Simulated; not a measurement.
Mg3Si:

```
Si Mg
1.0
     3.12725    0.00000    0.00000
     0.00000    4.93519    0.00000
     0.00000    0.00000    5.19634
Si Mg
1 3
Direct
  0.50000 0.00000 0.16437
  0.50000 0.50000 0.84138
  0.00000 0.50000 0.32648
  0.00000 0.00000 0.66778
```

The cell comes from a database or a generator and needn't be the stable form of this composition.

* Program: an electronic-structure code
* Task: single point
* Functional: PBEsol
* Potentials or basis: all-electron LAPW, scalar-relativistic
* Cutoff: 131 eV (chosen from the basis error)
* Basis error allowed: 0.001 eV/atom
* k mesh: 9 × 6 × 5
* Occupations: fermi-dirac, width 0.05 eV
* Spin: no spin polarisation

On this cell: pressure -1.2 GPa; largest force 0.035 eV/Å; band gap on the k mesh none (metal or under the smearing width).

The same run follows on a disturbed copy (atoms moved at random, drawn with an rms of 0.05 Å):

```xyz
4
Lattice="3.1273 0.0000 0.0000 0.0000 4.9352 0.0000 0.0000 0.0000 5.1963" Properties=species:S:1:pos:R:3 pbc="T T T"
Si    1.5748   -0.0426    0.8135
Mg    1.5657    2.4799    4.3095
Mg   -0.0053    2.4862    1.6970
Mg    0.0206   -0.0141    3.5052
```

Q: What does the disturbed cell give?

A: The energy (extrapolated to zero smearing) moves by +3.5 meV/atom; pressure -1.1 GPa; largest force 0.252 eV/Å; band gap on the k mesh none (metal or under the smearing width).

Forces in eV/Å, atoms in the order of the input:
```
Si  -0.004  0.091  0.075
Mg   0.016 -0.111  0.226
Mg   0.010 -0.099 -0.204
Mg  -0.021  0.118 -0.097
```

Stress tensor (GPa, compression positive):
```
-1.34 -0.01  0.05
-0.01 -1.28  0.07
 0.05  0.07 -0.56
```

Timing: of two timed runs behind this (PBEsol single point; inputs of 4 atoms), the shorter needed 12 s of wall time and the longer 24 s, on 2 threads of Arm Neoverse V2. Launch command: `dft run input.yaml --threads 2 --pin off --max-ram 8192MiB --backend cpu --events-out ev --progress --plain --runs-dir out`. The hosts were shared with other jobs. The program was a development build.
